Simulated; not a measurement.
Crystal: YbAl3.

```
Yb Al
1.0
     4.29210    0.00000    0.00000
     0.00000    4.29210    0.00000
     0.00000    0.00000    4.29210
Yb Al
1 3
Direct
  0.00000 0.00000 0.00000
  0.50000 0.00000 0.50000
  0.50000 0.50000 0.00000
  0.00000 0.50000 0.50000
```

The cell comes from a database or a generator and needn't be the stable form of this composition.

```yaml
Program: an electronic-structure code
Task: single point
Functional: PBE
Potentials_or_basis: built-in PAW
Cutoff: "420 eV (not typed: the program's choice for these potentials)"
k_mesh: 6 × 6 × 6
Occupations: fermi-dirac, width 0.05 eV
Spin: collinear spin, ferromagnetic start
Starting_moments: "[1.0, 0.0, 0.0, 0.0] μB"
```

On this cell: pressure -2.8 GPa; largest force zero by symmetry; net moment 0.00 μB per cell; band gap on the k mesh none (metal or under the smearing width).

The same run follows on a disturbed copy (atoms moved at random, drawn with an rms of 0.05 Å):

```
CELL_PARAMETERS angstrom
4.29210 0.00000 0.00000
0.00000 4.29210 0.00000
0.00000 0.00000 4.29210
ATOMIC_POSITIONS crystal
Yb 0.01135 0.99884 0.99353
Al 0.49684 0.00012 0.50020
Al 0.49980 0.50139 0.00297
Al 0.00018 0.49417 0.49953
```

Problem. What does the disturbed cell give?

Solution. The energy (extrapolated to zero smearing) moves by +4.3 meV/atom; pressure -2.7 GPa; largest force 0.506 eV/Å; net moment 0.00 μB per cell; band gap on the k mesh none (metal or under the smearing width).

Forces in eV/Å, atoms in the order of the input:
```
Yb  -0.449 -0.029  0.231
Al   0.243 -0.020 -0.098
Al   0.183 -0.047 -0.050
Al   0.023  0.096 -0.083
```

Caveats: spin-orbit coupling is left out, which moves the levels of the heavy elements; without U or exact exchange the f levels are misplaced, which can close gaps and shift moments and volumes; the starting moments weren't kept.

Time and hardware: of two timed runs behind this (PBE single point; inputs of 4 atoms), the shorter needed 4.4 s of wall time and the longer 48 s, on one thread of Intel Xeon at 2.3 GHz. Launch command: `dft run input.yaml --threads 1 --pin off --max-ram 3584MiB --backend cpu --events-out ev --progress --plain --runs-dir out`. The hosts were shared, and the program was a development build.
